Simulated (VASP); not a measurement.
Write the native input for VASP 6.6.1 that does the following.

* Task: single point
* Functional: PBE
* Potentials or basis: VASP PAW PBE potentials, release 64 (Al, Rh_pv)
* Cutoff: 520 eV
* k mesh: 6 × 6 × 6
* Occupations: gaussian, width 0.1 eV
* Spin: no spin polarisation
* Dipole correction: no
* Further INCAR settings: ALGO = Normal; EDIFF = 1e-06; NBANDS = 16

The structure of AlRh lies in POSCAR:

```
AlRh
1.0
    2.9773230000      0.0000000000      0.0000000000
    0.0000000000      2.9773230000      0.0000000000
    0.0000000000      0.0000000000      2.9773230000
Al Rh
1 1
Direct
    0.0000000000      0.0000000000      0.0000000000
    0.5000000000      0.5000000000      0.5000000000
```

The cell comes from a database or a generator and needn't be the stable form of this composition.

These files were run (other wordings do the same):

INCAR

```
PREC = Accurate
ENCUT = 520
EDIFF = 1E-6
ISMEAR = 0
SIGMA = 0.1
LREAL = F
LASPH = T
NELM = 100
ALGO = Normal
ISIF = 2
LWAVE = F
LCHARG = T
GGA = PE
LELF = T
LVHAR = T
NBANDS = 16
```

KPOINTS

```
Automatic mesh
0
Gamma
  6 6 6
```

Potentials or basis: VASP PAW PBE potentials, release 64 (Al, Rh_pv).

The run is started by

```sh
$ cat potpaw_PBE.64/Al/POTCAR potpaw_PBE.64/Rh_pv/POTCAR > POTCAR
$ mpirun -np 1 vasp_std > vasp.out
```

It gave:

- Pressure: 5.2 GPa
- Band gap on the k mesh: none (metal or under the smearing width)

It took 4.5 s on 1 thread of Intel(R) Xeon(R) Platinum 8488C (Sapphire Rapids), on a shared host, peak memory 0.14 GiB.
